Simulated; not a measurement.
All numbers below come from an electronic-structure code, DFT PBE, scalar-relativistic, plane waves, PAW. Settings: cutoff 420 eV, Γ-centred meshes spaced at most about 0.3 Å⁻¹, and about 0.25 Å⁻¹ or finer for metals (2π included), Gaussian smearing. No spin polarisation.

These are static total energies at zero pressure.

Two relaxed structures of LiSi:

A.

```
Li Si
1.0
     1.38292    0.79843    4.34014
    -1.38292    0.79843    4.34014
     0.00000   -1.59686    4.34014
Li Si
1 1
Direct
  0.00000 0.00000 0.00000
  0.50000 0.50000 0.50000
```

B.

```
Li Si
1.0
    -4.67093    4.67093    2.87066
     4.67093   -4.67093    2.87066
     4.67093    4.67093   -2.87066
Li Si
8 8
Direct
  0.81489 0.76051 0.21620
  0.51051 0.79432 0.44562
  0.54432 0.59869 0.78380
  0.34869 0.06489 0.55438
  0.93511 0.48949 0.28380
  0.23949 0.45568 0.05438
  0.20568 0.65131 0.71620
  0.40131 0.18511 0.94562
  0.42287 0.33085 0.31330
  0.08085 0.26755 0.40798
  0.01755 0.10957 0.68670
  0.85957 0.67287 0.59202
  0.32713 0.91915 0.18670
  0.66915 0.98245 0.09202
  0.73245 0.14043 0.81330
  0.89043 0.57713 0.90798
```

Task: Which would you expect to be lower, and how large is the difference?

Result: B is lower, by 200 meV/atom. A has the CuPt (L1_1) type, space group R-3m (No. 166), 14.4 Å³/atom and no gap on its mesh; B has space group I4_1/a (No. 88), 15.7 Å³/atom and no gap. Counting Si atoms around Li (those within 1.25 times the shortest such distance or 1.15 times the sum of covalent radii), A has Li 6 and B has Li 8. B holds Si–Si bonds in all directions (shortest 2.42 Å); in A the shortest Si–Si distance is 2.77 Å, near bonding range too. The lower one is the more open, so pressure narrows the difference. In A, around Li lie 6 Si at 2.69 Å and 6 Li at 2.77 Å; Si is surrounded by 6 Li at 2.69 Å and 6 Si at 2.77 Å. In B, Li is surrounded by 4 Si at 2.63–2.73 Å, 1 Li at 2.70 Å, 1 Si at 2.89 Å, 5 Li at 2.93–3.06 Å and 3 Si at 3.09–3.26 Å; Si has 3 Si at 2.42–2.50 Å, 4 Li at 2.63–2.73 Å, 1 Li at 2.89 Å and 3 Li at 3.09–3.26 Å. Origin: A, invented; B, reached from a measured cell (COD).

Cells relaxed within their symmetry can be saddle points.
